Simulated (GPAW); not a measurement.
Crystal: CaHI.

```
I Ca H
1.0
     4.07100    0.00000    0.00000
     0.00000    4.07100    0.00000
     0.00000    0.00000    8.94100
I Ca H
2 2 2
Direct
  0.50000 0.00000 0.32500
  0.00000 0.50000 0.67500
  0.50000 0.00000 0.84000
  0.00000 0.50000 0.16000
  0.50000 0.50000 0.00000
  0.00000 0.00000 0.00000
```

* Program: GPAW 26.7.0
* Task: single point
* Functional: PBE
* Potentials or basis: GPAW PAW data sets (gpaw-data 1.2.1)
* Cutoff: 600 eV
* Basis: pw
* k mesh: 7 × 7 × 3
* Occupations: fermi-dirac, width 0.05 eV
* Spin: no spin polarisation

On this cell: pressure -1.0 GPa; largest force 0.917 eV/Å; band gap on the k mesh 3.36 eV, indirect (least direct gap 3.39 eV).

The same run follows on a disturbed copy (atoms moved at random, drawn with an rms of 0.05 Å):

```
I Ca H
1.0
     4.07100    0.00000    0.00000
     0.00000    4.07100    0.00000
     0.00000    0.00000    8.94100
I Ca H
2 2 2
Direct
  0.49922 0.98979 0.33105
  0.00184 0.50717 0.67569
  0.50873 0.99498 0.83981
  0.99470 0.50558 0.16236
  0.49620 0.50482 0.99740
  0.00497 0.98725 0.00002
```

Question: What does the disturbed cell give?

Answer: The energy moves by +5.8 meV/atom; pressure -1.0 GPa; largest force 0.941 eV/Å; band gap on the k mesh 3.32 eV, indirect (least direct gap 3.34 eV).

Forces in eV/Å, atoms in the order of the input:
```
I   -0.020  0.112 -0.053
I    0.036 -0.106 -0.060
Ca  -0.087  0.080  0.916
Ca   0.060 -0.119 -0.932
H    0.053 -0.063  0.086
H   -0.043  0.096  0.043
```

Stress tensor (GPa, compression positive):
```
-0.82 -0.03  0.04
-0.03 -0.87  0.23
 0.04  0.23 -1.46
```

Caveats: spin-orbit coupling is left out, which moves the levels of the heavy elements; an odd mesh through Γ misses points on the zone boundary, where band edges often lie.

Of two timed runs behind this (PBE single point; inputs of 6 atoms), the shorter took 66 s of wall time and the longer 4.2 min, on one thread of Arm Neoverse V1. The hosts were shared with other jobs.
